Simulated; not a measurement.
# A family in space group Fm-3m

Method: DFT, r2SCAN, all-electron LAPW, scalar-relativistic.

All cells have space group Fm-3m and are held fixed (conventional cell and sites). Prototypes and MP cells are computed structures that needn't be known or stable phases of these compounds. Gaps are the smallest over the k mesh and a high-symmetry path; Bader charges come from PAW runs of the same cells. Open d or f shells run without spin or U come out metallic where the real compound may not be. Semilocal functionals give too small gaps and can close them; gaps under 0.4 eV may also close off the mesh.

No spin–orbit coupling, which matters for the heavy atoms here.

ScH2: a = 4.77 Å, b = 4.77 Å, c = 4.77 Å; Sc 4a (0.000 0.000 0.000), H 8c (0.250 0.750 0.750); 12×12×12 mesh, smearing 0.08 eV, MP-relaxed cell mp-24237
LaH2: a = 5.66 Å, b = 5.66 Å, c = 5.66 Å; La 4a (0.000 0.000 0.000), H 8c (0.250 0.250 0.750); 10×10×10 mesh, smearing 0.05 eV, MP-relaxed cell mp-24153
VH2: a = 4.20 Å, b = 4.20 Å, c = 4.20 Å; V 4a (0.000 0.000 0.000), H 8c (0.250 0.250 0.750); 13×13×13 mesh, smearing 0.05 eV, MP-relaxed cell mp-24728
ZrH2: a = 4.82 Å, b = 4.82 Å, c = 4.82 Å; Zr 4a (0.000 0.000 0.000), H 8c (0.250 0.250 0.750); 12×12×12 mesh, smearing 0.03 eV, MP-relaxed cell mp-24155

```tsv
compound	P (GPa)	gap (eV)	Bader charges (e)
ScH2	-0.3	none	Sc +1.65, H -0.82
LaH2	0.4	none	La +1.58, H -0.79
ZrH2	-1.7	none	Zr +1.62, H -0.81
```

Question: Predict the row of VH2 (its pressure aside) (no spin polarisation).

Answer: Gap (eV): none, Bader charges (e): V +1.28, H -0.64.

Time and hardware: 8 timed runs behind this (inputs of 3 atoms) took 13 to 26 s of wall time each (median 16 s), on one thread of Arm Neoverse V1 (where recorded). Some hosts were shared, so the times are rough. The program was a development build.
